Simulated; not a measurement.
Clean, relaxed (101) surface of ZnO, space group P6_3mc (No. 186) (top face towards +c; atoms held fixed, by place in the list: 1, 2, 3, 4, 5, 6, 7, 8):

```xyz
16
Lattice="3.2300 0.0000 0.0000 -1.6150 5.9172 0.0000 0.0000 0.0000 25.7398" Properties=species:S:1:pos:R:3 pbc="T T T"
Zn    1.6150    4.4941    8.5000
Zn    0.0000    1.7559    8.9108
O     1.6150    2.7530    9.4341
O     0.0000    0.0147    9.8449
Zn    0.0000    5.8165   10.9650
Zn    1.6150    3.0783   11.3758
O     0.0000    4.0753   11.8990
O     1.6150    1.3371   12.3099
Zn    0.0002    1.2132   13.4951
Zn   -0.0003    4.4018   13.9049
O     1.6147    5.3746   14.2845
O    -0.0001    2.6642   14.7605
Zn    1.6164    2.5814   15.9758
Zn    1.6141    5.7365   16.3854
O     1.6139    0.7799   16.4598
O     1.6134    4.0466   17.0569
```

All numbers below come from an electronic-structure code, DFT PBEsol, scalar-relativistic, plane waves, PAW. Plane waves to 420 eV, a k mesh through Γ of 9×5×1 on the computed 16-atom cell and Gaussian smearing (0.05 eV); no spin polarisation. The cell repeats along c with a dipole correction in the vacuum.

With the adsorbate the run is spin-polarised, so any moments that the slab's own atoms take up count into E_ads.

Si (atom) is adsorbed on the top face, one adsorbate per 19.1 Å², and relaxed from 2 starting sites (fractions of a and b). The adsorption energy is E(slab + adsorbate) − E(slab) − E(free adsorbate, spin-polarised where open-shell). Heights count from the highest slab atom after relaxation. Δφ is the top face's. Δp counts per cell along +c. Bonded neighbours lie within 1.25 times the sum of covalent radii (1.35 for H) and, on that scale, within 12 % of the closest. With the adsorbate the cell is lengthened along c to keep the vacuum.

```tsv
start	ends at	E_ads (eV)	height (Å)	shortest contact	Δφ (eV)	Δp (e·Å)
top (O) at (0.84, 0.68)	(0.70, 0.40), 2 bonded neighbours (O), largest slab move 0.6 Å	-7.91	1.02	Si–O 1.70 Å	-3.05	+0.328
hollow (O-O) at (0.20, 0.41)	(0.30, 0.59), 2 bonded neighbours (O)	-6.70	0.82	Si–O 1.86 Å	-3.58	+0.381
```

Among the sites tried, the lowest end comes from the top (O) at (0.84, 0.68) start; other sites may lie lower.

Each end is the local minimum or symmetric point that its start leads to. This ideal cut is polar: the work functions of its two faces differ by 3.3 eV. Real polar faces reconstruct or get covered, and then bind electron donors or acceptors far more weakly.

Spin polarisation was left out for ZnO (a zero moment there is imposed), and a magnetic state may lie lower.

Cost: 3 runs of about 99 core-minutes in all, on AMD EPYC 9R45 (Zen 5) (shared hosts).